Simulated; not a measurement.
The system is CuCl2.

```
Cu Cl
1.0
    -2.25486    2.25486    6.85990
     2.25486   -2.25486    6.85990
     2.25486    2.25486   -6.85990
Cu Cl
1 2
Direct
  0.00000 0.00000 0.00000
  0.00000 0.50000 0.50000
  0.50000 0.00000 0.50000
```

Measurements of this composition are mostly on another form, of space group No. 12.

Base run:

```yaml
Program: an electronic-structure code
Functional: r2SCAN
Potentials_or_basis: built-in PAW
Cutoff: 500 eV
Density_cutoff: 2000 eV
k_mesh: 8 × 8 × 8
Occupations: fermi-dirac, width 0.05 eV
Spin: no spin polarisation
```

Its results: band gap on the k mesh none (metal or under the smearing width); pressure -0.3 GPa.

Q: After a change of settings the same cell gave: band gap on the k mesh none (metal or under the smearing width); pressure -0.9 GPa. Which change was it?
A. functional from r2SCAN to BLYP; cutoff from 500 eV to 420 eV; density cutoff from 2000 eV to 1680 eV
B. functional from r2SCAN to LDA; cutoff from 500 eV to 420 eV; density cutoff from 2000 eV to 1680 eV; occupations from fermi-dirac, width 0.05 eV to gaussian, width 0.1 eV
C. functional from r2SCAN to PBEsol; cutoff from 500 eV to 420 eV; density cutoff from 2000 eV to 1680 eV
D. functional from r2SCAN to LDA; cutoff from 500 eV to 420 eV; density cutoff from 2000 eV to 1680 eV

A: C.

Caveats: an odd number of electrons without spin polarisation forces a metal; a magnetic or distorted state may lie lower; the run has no spin polarisation; semilocal functionals often make such compounds metallic where correlation or magnetic order opens a gap, which also shifts bond lengths; the PAW data sets come from PBE, with cores solved anew for the run's functional, which leaves a small shift of forces and pressure.

Not every run made on this cell is shown here.

Time and hardware: 8 timed runs behind this (inputs of 3 atoms) took 6.6 s to 3.4 min of wall time each (median 13 s), on 2 threads of various AMD EPYC, Arm Neoverse and Intel Xeon processors, plus one NVIDIA H100 GPU for 2 of the runs. Among them: LDA single point, 6.6 s on 2 threads; BLYP band structure, 10 s on 2 threads; PBEsol band structure, 12 s on 2 threads; LDA band structure, 12 s on 2 threads; r2SCAN band structure, 13 s on 2 threads. The times give a sense of scale, and aren't a controlled comparison. The hosts were shared, and the program was a development build.
